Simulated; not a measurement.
HO: predicting SCF behaviour

We look at HO: an experimental structure (space group P4_12_12), with 16 atoms per cell. Source: COD entry 1008189; the sample's temperature and pressure aren't taken into account, and it need not be the stable phase.

```
O H
1.0
     4.06000    0.00000    0.00000
     0.00000    4.06000    0.00000
     0.00000    0.00000    8.00000
O H
8 8
Direct
  0.07310 0.16700 0.22130
  0.33300 0.57310 0.47130
  0.92690 0.83300 0.72130
  0.66700 0.42690 0.97130
  0.57310 0.33300 0.52870
  0.83300 0.92690 0.27870
  0.42690 0.66700 0.02870
  0.16700 0.07310 0.77870
  0.95270 0.28380 0.13170
  0.21620 0.45270 0.38170
  0.04730 0.71620 0.63170
  0.78380 0.54730 0.88170
  0.45270 0.21620 0.61830
  0.71620 0.04730 0.36830
  0.54730 0.78380 0.11830
  0.28380 0.95270 0.86830
```

Atoms are numbered from 1 in the order listed.

Computed with DFT, PBE, PAW, plane waves, scalar-relativistic.

```yaml
Plane-wave_cutoff: 420 eV
k-point_mesh: 4×4×2 (Γ-centred)
Occupations: Fermi–Dirac smearing, 0.05 eV
Spin: off
```

The starting density is a sum of atomic densities corrected by a trained network, so it is already close to self-consistency.

Gaps of semilocal functionals run low against measured ones.

Default run: converged in 6 iterations, with a gap of 4.85 eV on the k-mesh. The search for lower states is off, and runs that name a mixer don't switch to direct minimisation.

**Question.** Change to Broyden, β 1.0, history 3, no preconditioner (limit 60 iterations). Does it converge, and to what?

**Answer.** Converged in 6 iterations: the same free energy.

**Question.** Outcome with linear mixing, β 0.5, no preconditioner (limit 60 iterations)?

**Answer.** Converged in 10 iterations: the same free energy.

**Question.** What happens with linear mixing, β 0.05, no preconditioner (limit 60 iterations)?

**Answer.** Not converged after 60 iterations. The residual is still falling at the end, but too slowly: by 2.9 decades in 60 iterations (from 1.6e-02 to 1.8e-05 eV); the run has run out of iterations.

**Question.** Rank these settings by the iterations they needed, fewest first.
A. Broyden, β 0.7, preconditioner Kerker
B. Anderson, β 1.0, history 2, no preconditioner
C. linear mixing, β 0.5, no preconditioner
D. Broyden, β 1.0, history 3, no preconditioner

**Answer.** D (6), A (7), B (9), C (10).

Time and hardware: 6 timed runs behind this (inputs of 16 atoms; 1 unconverged or failed) lasted 1.9 to 7.5 s of wall time each (median 2.3 s), on 2 threads of Arm Neoverse V2. Launch command: `dft run input.yaml --threads 2 --pin off --max-ram 5120MiB --backend cpu --events-out ev --progress --plain --runs-dir out`. The hosts were shared with other jobs. The program was a development build.
